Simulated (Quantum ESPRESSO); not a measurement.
# HfPbO3 (Pm-3m) in Quantum ESPRESSO: reference runs

Reference runs on HfPbO3: the cell as given.

Everything below comes from runs of Quantum ESPRESSO 7.5. Logs are shortened: lines on timing, memory, paths and dates and some standing lists are left out, and cuts for length are marked.

### Step 1. The crystal as given

Symmetry: Pm-3m, No. 221, cubic system. Conventional cell: a = 4.155 Å, b = 4.155 Å, c = 4.155 Å, α = 90.00°, β = 90.00°, γ = 90.00°. Pb (site symmetry m-3m) is surrounded by 12 O at 2.94 Å. Around Hf (site symmetry m-3m) lie 6 O at 2.08 Å. O (site symmetry 4/mmm) is surrounded by 2 Hf at 2.08 Å.

The cell comes from a database or a generator and needn't be the stable form of this composition.

### Step 2. Single point, PBEsol

pw.in

```
&CONTROL
  calculation = 'scf'
  prefix = 'pwscf'
  outdir = './tmp'
  pseudo_dir = './pseudo'
  tprnfor = .true.
  tstress = .true.
  disk_io = 'low'
/
&SYSTEM
  ibrav = 0
  nat = 5
  ntyp = 3
  ecutwfc = 45
  ecutrho = 360
  nbnd = 31
  occupations = 'smearing'
  smearing = 'fd'
  degauss = 0.00367493
/
&ELECTRONS
  conv_thr = 1d-09
  electron_maxstep = 120
  mixing_beta = 0.5
/
ATOMIC_SPECIES
Pb   207.2000 pb_pbesol_v1.uspp.F.UPF
Hf   178.4900 hf_pbesol_v1.uspp.F.UPF
O     15.9990 o_pbesol_v1.2.uspp.F.UPF
CELL_PARAMETERS angstrom
   4.1554810000    0.0000000000    0.0000000000
   0.0000000000    4.1554810000    0.0000000000
   0.0000000000    0.0000000000    4.1554810000
ATOMIC_POSITIONS crystal
Pb     0.0000000000    0.0000000000    0.0000000000
Hf     0.5000000000    0.5000000000    0.5000000000
O      0.5000000000    0.5000000000    0.0000000000
O      0.5000000000    0.0000000000    0.5000000000
O      0.0000000000    0.5000000000    0.5000000000
K_POINTS automatic
7 7 7 0 0 0
```

pp_density.in

```
&INPUTPP
  prefix = 'pwscf'
  outdir = './tmp'
  filplot = 'density.dat'
  plot_num = 0
/
&PLOT
  nfile = 1
  filepp(1) = 'density.dat'
  iflag = 3
  output_format = 6
  fileout = 'density.cube'
/
```

pp_potential.in

```
&INPUTPP
  prefix = 'pwscf'
  outdir = './tmp'
  filplot = 'potential.dat'
  plot_num = 11
/
&PLOT
  nfile = 1
  filepp(1) = 'potential.dat'
  iflag = 3
  output_format = 6
  fileout = 'potential.cube'
/
```

Potentials or basis: GBRV 1.5 PBEsol.

The run is started by

```console
OMP_NUM_THREADS=1 mpirun -n 2 pw.x -nk 2 -in pw.in > pw.out
OMP_NUM_THREADS=1 mpirun -n 1 pp.x -in pp_density.in > pp_density.out
OMP_NUM_THREADS=1 mpirun -n 1 pp.x -in pp_potential.in > pp_potential.out
```

pw.out:

```text
This program is part of the open-source Quantum ESPRESSO suite
     for quantum simulation of materials; please cite
         "P. Giannozzi et al., J. Phys.:Condens. Matter 21 395502 (2009);
         "P. Giannozzi et al., J. Phys.:Condens. Matter 29 465901 (2017);
         "P. Giannozzi et al., J. Chem. Phys. 152 154105 (2020);
     in publications or presentations arising from this work. More details at

     Message from routine setup:
     using ibrav=0 with symmetry is DISCOURAGED, use correct ibrav instead

     K-points division:     npool     =       2
     Subspace diagonalization in iterative solution of the eigenvalue problem:
     a serial algorithm will be used

     G-vector sticks info
     --------------------
     sticks:   dense  smooth     PW     G-vecs:    dense   smooth      PW
     Sum        1765     885    261                55803    19837    3191

     Using Slab Decomposition

     bravais-lattice index     =            0
     lattice parameter (alat)  =       7.8527  a.u.
     unit-cell volume          =     484.2398 (a.u.)^3
     number of atoms/cell      =            5
     number of atomic types    =            3
     number of electrons       =        44.00
     number of Kohn-Sham states=           31
     kinetic-energy cutoff     =      45.0000  Ry
     charge density cutoff     =     360.0000  Ry
     scf convergence threshold =      1.0E-09
     mixing beta               =       0.5000
     number of iterations used =            8  plain     mixing
     Exchange-correlation= SLA  PW   PSX  PSC
                           (   1   4  10   8   0   0   0)

     celldm(1)=   7.852721  celldm(2)=   0.000000  celldm(3)=   0.000000
     celldm(4)=   0.000000  celldm(5)=   0.000000  celldm(6)=   0.000000

     crystal axes: (cart. coord. in units of alat)
               a(1) = (   1.000000   0.000000   0.000000 )
               a(2) = (   0.000000   1.000000   0.000000 )
               a(3) = (   0.000000   0.000000   1.000000 )

     reciprocal axes: (cart. coord. in units 2 pi/alat)
               b(1) = (  1.000000  0.000000  0.000000 )
               b(2) = (  0.000000  1.000000  0.000000 )
               b(3) = (  0.000000  0.000000  1.000000 )

     PseudoPot. # 1 for Pb read from file:
     pb_pbesol_v1.uspp.F.UPF
     Pseudo is Ultrasoft + core correction, Zval = 14.0
     Generated by new atomic code, or converted to UPF format
     Using radial grid of  899 points,  6 beta functions with:
                l(1) =   0
                l(2) =   0
                l(3) =   1
                l(4) =   1
                l(5) =   2
                l(6) =   2
     Q(r) pseudized with  6 coefficients,  rinner =    1.000   1.000   1.000
                                                       1.000   1.000

     PseudoPot. # 2 for Hf read from file:
     hf_pbesol_v1.uspp.F.UPF
     Pseudo is Ultrasoft + core correction, Zval = 12.0
     Generated by new atomic code, or converted to UPF format
     Using radial grid of  921 points,  8 beta functions with:
                l(1) =   0
                l(2) =   0
                l(3) =   0
                l(4) =   1
                l(5) =   1
                l(6) =   2
                l(7) =   2
                l(8) =   3
     Q(r) pseudized with  6 coefficients,  rinner =    1.200   1.200   1.200
                                                       1.200   1.200   1.200
                                                       1.200

     PseudoPot. # 3 for O  read from file:
     o_pbesol_v1.2.uspp.F.UPF
     Pseudo is Ultrasoft + core correction, Zval =  6.0
     Generated by new atomic code, or converted to UPF format
     Using radial grid of  737 points,  5 beta functions with:
                l(1) =   0
                l(2) =   0
                l(3) =   1
                l(4) =   1
                l(5) =   2
     Q(r) pseudized with  8 coefficients,  rinner =    0.900   0.900   0.900
                                                       0.900   0.900

     atomic species   valence    mass     pseudopotential
     Pb               14.00   207.20000     Pb( 1.00)
     Hf               12.00   178.49000     Hf( 1.00)
     O                 6.00    15.99900     O ( 1.00)

     48 Sym. Ops., with inversion, found

   Cartesian axes

     site n.     atom                  positions (alat units)
         1        Pb     tau(   1) = (   0.0000000   0.0000000   0.0000000  )
         2        Hf     tau(   2) = (   0.5000000   0.5000000   0.5000000  )
         3        O      tau(   3) = (   0.5000000   0.5000000   0.0000000  )
         4        O      tau(   4) = (   0.5000000   0.0000000   0.5000000  )
         5        O      tau(   5) = (   0.0000000   0.5000000   0.5000000  )

     number of k points=    20  Fermi-Dirac smearing, width (Ry)=  0.0037
                       cart. coord. in units 2pi/alat
        k(    1) = (   0.0000000   0.0000000   0.0000000), wk =   0.0058309
        k(    2) = (   0.0000000   0.0000000   0.1428571), wk =   0.0349854
        k(    3) = (   0.0000000   0.0000000   0.2857143), wk =   0.0349854
        k(    4) = (   0.0000000   0.0000000   0.4285714), wk =   0.0349854
        k(    5) = (   0.0000000   0.1428571   0.1428571), wk =   0.0699708
        k(    6) = (   0.0000000   0.1428571   0.2857143), wk =   0.1399417
[... 12 lines left out ...]
        k(   19) = (   0.2857143   0.4285714   0.4285714), wk =   0.1399417
        k(   20) = (   0.4285714   0.4285714   0.4285714), wk =   0.0466472

     Dense  grid:    55803 G-vectors     FFT dimensions: (  48,  48,  48)

     Smooth grid:    19837 G-vectors     FFT dimensions: (  36,  36,  36)

     Check: negative core charge=   -0.000004

     Initial potential from superposition of free atoms

     starting charge      41.9979, renormalised to      44.0000

     negative rho (up, down):  1.331E-01 0.000E+00
     Starting wfcs are   34 randomized atomic wfcs

     Self-consistent Calculation

     iteration #  1     ecut=    45.00 Ry     beta= 0.50
     Davidson diagonalization with overlap
     ethr =  1.00E-02,  avg # of iterations =  3.2

     negative rho (up, down):  1.294E-01 0.000E+00

     total energy              =    -419.02307771 Ry
     estimated scf accuracy    <       1.87776589 Ry

     iteration #  2     ecut=    45.00 Ry     beta= 0.50
     Davidson diagonalization with overlap
     ethr =  4.27E-03,  avg # of iterations =  2.1

     negative rho (up, down):  1.306E-01 0.000E+00

     total energy              =    -419.46288624 Ry
     estimated scf accuracy    <       0.80319095 Ry

     iteration #  3     ecut=    45.00 Ry     beta= 0.50
     Davidson diagonalization with overlap
     ethr =  1.83E-03,  avg # of iterations =  2.3

     negative rho (up, down):  1.323E-01 0.000E+00

     total energy              =    -419.60537593 Ry
     estimated scf accuracy    <       0.03549023 Ry

     iteration #  4     ecut=    45.00 Ry     beta= 0.50
     Davidson diagonalization with overlap
     ethr =  8.07E-05,  avg # of iterations =  5.9

     negative rho (up, down):  1.335E-01 0.000E+00

     total energy              =    -419.60970743 Ry
     estimated scf accuracy    <       0.00135570 Ry

     iteration #  5     ecut=    45.00 Ry     beta= 0.50
     Davidson diagonalization with overlap
     c_bands:  1 eigenvalues not converged
     ethr =  3.08E-06,  avg # of iterations = 11.1

     negative rho (up, down):  1.339E-01 0.000E+00

     total energy              =    -419.60984168 Ry
     estimated scf accuracy    <       0.00006887 Ry

     iteration #  6     ecut=    45.00 Ry     beta= 0.50
     Davidson diagonalization with overlap
     ethr =  1.57E-07,  avg # of iterations =  9.6

     negative rho (up, down):  1.340E-01 0.000E+00

     total energy              =    -419.60986460 Ry
     estimated scf accuracy    <       0.00000335 Ry

     iteration #  7     ecut=    45.00 Ry     beta= 0.50
     Davidson diagonalization with overlap
     c_bands:  1 eigenvalues not converged
     ethr =  7.61E-09,  avg # of iterations =  3.8

     negative rho (up, down):  1.340E-01 0.000E+00

     total energy              =    -419.60986600 Ry
     estimated scf accuracy    <       0.00000006 Ry

     iteration #  8     ecut=    45.00 Ry     beta= 0.50
     Davidson diagonalization with overlap
     ethr =  1.42E-10,  avg # of iterations =  3.7

     negative rho (up, down):  1.340E-01 0.000E+00

     total energy              =    -419.60986606 Ry
     estimated scf accuracy    <          7.6E-09 Ry

     iteration #  9     ecut=    45.00 Ry     beta= 0.50
     Davidson diagonalization with overlap
     ethr =  1.73E-11,  avg # of iterations =  2.7

     negative rho (up, down):  1.340E-01 0.000E+00

     End of self-consistent calculation

          k = 0.0000 0.0000 0.0000 (  2517 PWs)   bands (ev):

   -50.2448 -19.0432 -19.0432 -19.0432  -7.3667  -6.6943  -6.6943  -6.0596
    -6.0596  -6.0596  -5.8890  -5.8890   3.3622   6.8775   6.8775   6.8775
     8.5958   8.5958   8.5958   9.1064   9.1064   9.1064  13.7448  13.7448
    13.7448  16.0014  16.0014  16.0014  17.9226  17.9226  18.7419

          k = 0.0000 0.0000 0.1429 (  2477 PWs)   bands (ev):

   -50.2447 -19.0689 -19.0423 -19.0423  -7.2775  -6.6642  -6.6149  -6.0635
    -6.0635  -6.0592  -5.9209  -5.8686   3.1790   6.9163   6.9163   6.9666
     8.4502   8.4502   8.5478   8.6666   9.0646   9.0646  13.7553  14.1225
    14.1225  14.9590  15.9316  15.9316  18.0130  18.6567  18.7533

          k = 0.0000 0.0000 0.2857 (  2485 PWs)   bands (ev):

   -50.2445 -19.1260 -19.0405 -19.0405  -7.1141  -6.5847  -6.4111  -6.0721
    -6.0721  -6.0583  -6.0043  -5.7891   2.8334   6.4026   7.0018   7.0018
     8.1190   8.1190   8.4435   8.6891   9.0565   9.0565  13.3667  13.7792
    14.6994  14.6994  16.0533  16.0533  18.1562  18.7593  19.5944

          k = 0.0000 0.0000 0.4286 (  2448 PWs)   bands (ev):

   -50.2444 -19.1708 -19.0390 -19.0390  -7.0137  -6.4984  -6.2594  -6.0938
    -6.0790  -6.0790  -6.0576  -5.6558   2.6048   5.5930   7.0665   7.0665
     7.8832   7.8832   8.3636   9.0799   9.0799   9.3682  12.1290  13.7986
    14.7565  14.7565  16.6290  16.6290  18.2286  18.7634  19.9024

          k = 0.0000 0.1429 0.1429 (  2458 PWs)   bands (ev):
[... 90 lines left out ...]
          k = 0.2857 0.2857 0.4286 (  2456 PWs)   bands (ev):

   -50.2439 -19.1642 -19.1185 -19.1179  -6.5503  -6.4046  -6.2642  -6.0630
    -6.0504  -5.7828  -5.6885  -5.5921   2.6519   5.6010   5.6524   5.9216
     6.5762   6.6947   7.3912   9.0368   9.0573   9.2868  13.4020  14.2399
    15.1985  16.1590  16.7677  16.8165  18.7662  20.6696  21.4626

          k = 0.2857 0.4286 0.4286 (  2448 PWs)   bands (ev):

   -50.2437 -19.1626 -19.1624 -19.1166  -6.5537  -6.3148  -6.3067  -6.0534
    -6.0362  -5.6450  -5.5405  -5.5277   2.7997   5.4326   5.5117   5.5609
     5.8735   6.6157   6.6484   9.1726   9.1734   9.5005  14.0409  14.5763
    15.0407  16.7390  16.7565  17.3248  18.7667  20.2224  21.6763

          k = 0.4286 0.4286 0.4286 (  2455 PWs)   bands (ev):

   -50.2436 -19.1610 -19.1608 -19.1608  -6.3987  -6.3779  -6.3779  -6.0344
    -6.0344  -5.4599  -5.4327  -5.4327   3.2609   5.1518   5.1518   5.2765
     5.6644   5.8660   5.8660   9.4826   9.4826   9.5086  14.7189  15.1636
    15.1636  17.2714  17.3160  17.3160  18.7661  20.3265  20.3265

     the Fermi energy is    10.9025 ev

!    total energy              =    -419.60986606 Ry
     estimated scf accuracy    <          2.5E-10 Ry
     smearing contrib. (-TS)   =      -0.00000000 Ry
     internal energy E=F+TS    =    -419.60986606 Ry

     The total energy is F=E-TS. E is the sum of the following terms:
     one-electron contribution =     -67.16104223 Ry
     hartree contribution      =      62.40853991 Ry
     xc contribution           =    -159.98799889 Ry
     ewald contribution        =    -254.86936485 Ry

     convergence has been achieved in   9 iterations

     negative rho (up, down):  1.340E-01 0.000E+00

     Forces acting on atoms (cartesian axes, Ry/au):

     atom    1 type  1   force =     0.00000000    0.00000000    0.00000000
     atom    2 type  2   force =     0.00000000    0.00000000    0.00000000
     atom    3 type  3   force =     0.00000000    0.00000000    0.00000000
     atom    4 type  3   force =     0.00000000    0.00000000    0.00000000
     atom    5 type  3   force =     0.00000000    0.00000000    0.00000000

     Total force =     0.000000     Total SCF correction =     0.000000

     Computing stress (Cartesian axis) and pressure

     negative rho (up, down):  1.340E-01 0.000E+00
          total   stress  (Ry/bohr**3)                   (kbar)     P=      -53.10
  -0.00036095   0.00000000   0.00000000          -53.10        0.00        0.00
   0.00000000  -0.00036095   0.00000000            0.00      -53.10        0.00
   0.00000000   0.00000000  -0.00036095            0.00        0.00      -53.10

=------------------------------------------------------------------------------=
   JOB DONE.
=------------------------------------------------------------------------------=
```

Wall time 27 s (2 MPI ranks of Arm Neoverse V2, shared host); peak memory 0.52 GiB.

What came out:

* Free energy: -5709.0831 eV
* Pressure: -5.3 GPa
* Band gap on the k mesh: 2.62 eV, indirect (least direct gap 2.76 eV)

Caveat: spin-orbit coupling is left out, which as a rule narrows the gap of such compounds by several tenths of an eV; an odd mesh through Γ misses points on the zone boundary, where band edges often lie.
